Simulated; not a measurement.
K2H4Pt — ³⁹K NMR of the central transition

Cell: a computed structure from the Materials Project (it need not be an observed phase), taken as it stands.

```cif
data_K2H4Pt
_symmetry_space_group_name_H-M 'P4_2/mnm'
_symmetry_Int_Tables_number 136
_cell_length_a 5.5779
_cell_length_b 5.5779
_cell_length_c 8.1116
_cell_angle_alpha 90.000
_cell_angle_beta 90.000
_cell_angle_gamma 90.000
loop_
_atom_site_label
_atom_site_type_symbol
_atom_site_symmetry_multiplicity
_atom_site_Wyckoff_symbol
_atom_site_fract_x
_atom_site_fract_y
_atom_site_fract_z
K K 4 d 0.5000 0.0000 0.2500
H5 H 4 f 0.2092 0.2092 0.0000
H7 H 4 e 0.0000 0.0000 0.2033
Pt Pt 2 a 0.0000 0.0000 0.0000
```

One atom of each set is listed.

Computed with an electronic-structure code: DFT, r2SCAN, plane waves and PAW, scalar-relativistic, 500 eV cutoff, Γ-centred 6×6×4 k-points, Fermi–Dirac smearing 0.05 eV.

³⁹K has I = 3/2 and Q = 60.30 mb (Pyykkö 2018); at 9.4 T its Larmor frequency is ν₀ = 18.7 MHz. Only the quadrupole interaction is simulated: positions count from each site's isotropic chemical shift, and J coupling is left out, as are shift anisotropy and dipolar coupling, which fast spinning averages.

Task: Simulate the second-order pattern (fast magic-angle spinning, Gaussian broadening 0.1 kHz) of site K (8 H at 2.81–2.85 Å).

Result: The calculation gives C_Q = 1.03 MHz and η = 0.00, so ν_Q = 0.516 MHz and the centre of gravity lies at -76.1 ppm (-1.42 kHz).

offset (kHz), height and a bar:
```
   -3.709          0 
   -3.622          0 
   -3.534          3 #
   -3.447          4 #
   -3.360          5 #
   -3.273          4 #
   -3.186          5 #
   -3.099          5 #
   -3.012          5 #
   -2.925          5 #
   -2.838          5 ##
   -2.750          5 ##
   -2.663          5 ##
   -2.576          5 ##
   -2.489          6 ##
   -2.402          6 ##
   -2.315         12 ####
   -2.228         66 ####################
   -2.141         71 #####################
   -2.054         49 ###############
   -1.966         41 ############
   -1.879         37 ###########
   -1.792         35 ###########
   -1.705         33 ##########
   -1.618         33 ##########
   -1.531         32 ##########
   -1.444         32 ##########
   -1.357         32 ##########
   -1.270         33 ##########
   -1.182         34 ##########
   -1.095         35 ###########
   -1.008         37 ###########
   -0.921         40 ############
   -0.834         44 #############
   -0.747         51 ###############
   -0.660         64 ###################
   -0.573        100 ##############################
   -0.486         67 ####################
   -0.398          4 #
   -0.311          0
```

An axis of threefold or higher order runs through K, so V_zz lies along it and η is zero.

Cost: the run behind this (14 atoms in its input) took 68 s (wall time) on one thread of Arm Neoverse V2. The command was `dft run input.yaml --threads 1 --pin off --max-ram 2560MiB --backend cpu --events-out ev --progress --plain --runs-dir out`. The host was shared, so the time is rough. The program was a development build.
